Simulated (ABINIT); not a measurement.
TaC in ABINIT: the effect of potentials

The system is TaC.

```
Ta C
1.0
     0.00000    2.22300    2.22300
     2.22300    0.00000    2.22300
     2.22300    2.22300    0.00000
Ta C
1 1
Direct
  0.00000 0.00000 0.00000
  0.50000 0.50000 0.50000
```

Alike in all runs:

```yaml
Program: ABINIT 10.8.3 (patched build)
Task: band structure
Functional: r2SCAN
k_mesh: 10 × 10 × 10
Occupations: fermi-dirac, width 0.05 eV
Spin: no spin polarisation
```

**Question.** One run gave: pressure -6.6 GPa. Which potentials did it use?
A. unnamed-code NC r2SCAN
B. PseudoDojo NC SR PBE v0.4.1 standard
C. JTH PAW PBE v2.0
D. SG15 NC PBE v1.2
E. Unnamed-code PAW PBE default generated set, frozen core

**Answer.** D.

```tsv
potentials	cutoff	pressure (GPa)
Unnamed-code PAW PBE default generated set, frozen core	490 eV	3.2
JTH PAW PBE v2.0	626 eV	4.9
unnamed-code NC r2SCAN	1469 eV	4.4
SG15 NC PBE v1.2	1306 eV	-6.6
PseudoDojo NC SR PBE v0.4.1 standard	1333 eV	2.8
```

Caveats: the PAW data sets were made with another functional, which shifts forces and pressure a little (some runs); the potentials were made for another functional, which shifts forces and pressure (some runs); the atomic spheres overlap (some runs); a meta-GGA on potentials with a model core is unreliable (some runs).

The runs don't all hold the same shells in valence.

Time and hardware: 5 timed runs behind this (r2SCAN band structure; inputs of 2 atoms) took 47 s to 6.1 min of wall time each (median 2.5 min), on 4 MPI ranks of Arm Neoverse V1. Launch command: `mpirun --bind-to none -np 4 abinit run.abi > log 2>&1`. The hosts were shared with other jobs.
